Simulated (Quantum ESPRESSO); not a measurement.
LaN:

```
La N
1.0
     4.45848    0.00000    0.00000
     0.00000    4.45848    0.00000
     0.00000    0.00000    3.75611
La N
2 2
Cartesian
  0.0000 2.2292 2.7739
  2.2292 0.0000 0.9822
  0.0000 0.0000 0.0000
  2.2292 2.2292 0.0000
```

The cell comes from a database or a generator and needn't be the stable form of this composition.

Program: Quantum ESPRESSO 7.5. Alike in all runs: task dielectric tensor; no spin polarisation; cell as given; cutoff (eV) 612; smearing fermi-dirac 0.05 eV. Hardware: 1 thread of Intel(R) Xeon(R) Processor @ 2.50GHz (Skylake/Cascade Lake), on a shared host.

Problem. Order these runs on this cell by their wall time, lowest first.
A. level PBEsol; potentials or basis GBRV 1.5 PBEsol; k mesh 2 × 2 × 2, shifted; mesh quality coarse
B. level LDA; potentials or basis GBRV 1.5 LDA; k mesh 6 × 6 × 6, shifted; form of the LDA correlation PZ81; mesh quality not flagged
C. level PBEsol; potentials or basis GBRV 1.5 PBEsol; k mesh 8 × 8 × 10, shifted; mesh quality not flagged

Solution. A (330 s), B (870 s), C (1900 s).

Caveats: some runs use coarse meshes; the cell is more than 3 GPa from zero pressure, which shifts response properties.
